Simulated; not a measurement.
The system is LaNiC2.

```
La Ni C
1.0
     3.99680    0.00000    0.00000
     0.00000    2.26940    3.05973
     0.00000   -2.26940    3.05973
La Ni C
1 1 2
Direct
  0.00000 0.00054 0.00054
  0.50000 0.61158 0.61158
  0.50000 0.15180 0.45108
  0.50000 0.45108 0.15180
```

The cell is a database's computed one.

Base run:

| Quantity | Value |
| --- | --- |
| Program | unnamed code |
| Functional | LDA |
| Potentials or basis | built-in PAW |
| Cutoff | 420 eV |
| Density cutoff | 1680 eV |
| k mesh | 7 × 7 × 7 |
| Occupations | fermi-dirac, width 0.05 eV |
| Spin | collinear spin, ferromagnetic start |
| Starting moments | [0.0, 1.0, 0.0, 0.0] μB |

Its results: band gap on the k mesh none (metal or under the smearing width); pressure -7.5 GPa; net moment 0.00 μB per cell; largest force 0.062 eV/Å.

Task: The run is repeated on the same cell with these changes: functional from LDA to r2SCAN; cutoff from 420 eV to 500 eV; density cutoff from 1680 eV to 2000 eV. What comes out?

Result: Band gap on the k mesh none (metal or under the smearing width); pressure 0.1 GPa; net moment 0.00 μB per cell; largest force 0.121 eV/Å.

Caveats: the PAW data sets come from PBE, with cores solved anew for the run's functional, which leaves a small shift of forces and pressure; the magnetic or orbital state may not be the lowest (some runs).

Not every run made on this cell is shown here.

Wall times with 4 atoms in the input: LDA band structure, 28 s on 2 threads of AMD EPYC 7B13 (Zen 3); r2SCAN band structure, 78 s on 2 threads of Arm Neoverse V2. Launch command: `dft run input.yaml --threads 2 --pin off --max-ram 5120MiB --backend cpu --events-out ev --progress --plain --runs-dir out`. Each time covers all that its run computed. The hosts were shared, so the times are rough. The program was a development build.
